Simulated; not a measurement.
**How the vibrations of ZrN change with volume**

All numbers below come from an electronic-structure code, DFT PBE, scalar-relativistic, plane waves, PAW. Plane waves to 420 eV; Γ-centred k mesh 16×16×16; Fermi-Dirac smearing of 0.15 eV. No spin polarisation. Phonons by linear response, acoustic sum rule imposed.

Equilibrium structure at this level:
```
CELL_PARAMETERS angstrom
0.00000 2.29785 2.29785
2.29785 0.00000 2.29785
2.29785 2.29785 0.00000
ATOMIC_POSITIONS crystal
Zr 0.00000 0.00000 0.00000
N 0.50000 0.50000 0.50000
```

In a metal, frequencies depend on the k mesh and the smearing, soft modes most.

Cells at 0.98 and 1.02 times the equilibrium volume were relaxed in shape and atoms as far as symmetry leaves them free; γ = −d ln ν / d ln V, modes matched by rank.

(1) Give the optical frequencies at Γ (cm⁻¹) at the three volumes and the mode Grüneisen parameters.

(2) What pressures hold the two strained cells, and what bulk modulus follows?

Answers

(1)
| 0.98 V | V | 1.02 V | γ | degeneracy |
| --- | --- | --- | --- | --- |
| 494 | 475 | 455 | 2.05 | 3 |

(2) 5.25 GPa at 0.98 V and -4.71 GPa at 1.02 V, so B = −dP/d ln V ≈ 249 GPa.

Run times: 6 of the runs behind this needed 2.5 to 39 s of wall time each (median 27 s), on one thread of Intel Xeon at 2.5 GHz (Skylake/Cascade Lake) or Intel Xeon at 2.7 GHz. The hosts were shared with other jobs. The program was a development build.
